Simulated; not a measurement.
## CaTl at several levels of theory

One geometry, relaxed with PBE, and single points on it; plane waves with PAW potentials, scalar-relativistic unless the row names spin-orbit coupling. No spin polarisation. Meshes are on the primitive cell of 2 atoms. Gaps are the least over mesh and band path; pressure is positive in compression. Smearing is Gaussian, 0.10 eV.

```cif
data_structure
_symmetry_space_group_name_H-M 'P 1'
_symmetry_Int_Tables_number 1
_cell_length_a 3.8998
_cell_length_b 3.8998
_cell_length_c 3.8998
_cell_angle_alpha 90.000
_cell_angle_beta 90.000
_cell_angle_gamma 90.000
_cell_volume 59.31
loop_
_atom_site_label
_atom_site_type_symbol
_atom_site_fract_x
_atom_site_fract_y
_atom_site_fract_z
_atom_site_occupancy
Ca1 Ca 0.00000 0.00000 0.00000 1
Tl1 Tl 0.50000 0.50000 0.50000 1
```

```json
{"level": "PBE", "cutoff (eV)": "420", "k mesh": "12×12×12", "gap (eV)": "0", "pressure (GPa)": "0.0", "rough cost with bands (core-min)": "0.8"}
```

Task: What do r2SCAN, PBE with spin-orbit coupling, LDA give on the same cell?

Result:
```
                       level cutoff (eV) k mesh gap (eV) pressure (GPa) rough cost with bands (core-min)
                      r2SCAN          500  12×12×12         0            -1.2                               1.2
PBE with spin-orbit coupling          420  12×12×12         0            -0.4                               1.6
                         LDA          420  12×12×12         0            -3.7                               0.7
```

Spin-orbit coupling is left out except in a row that names it, which matters for the bands of heavy elements.

Hardware for the timed runs behind this: one thread of Intel Xeon at 2.5 GHz (Skylake/Cascade Lake). The hosts were shared with other jobs. The program was a development build.
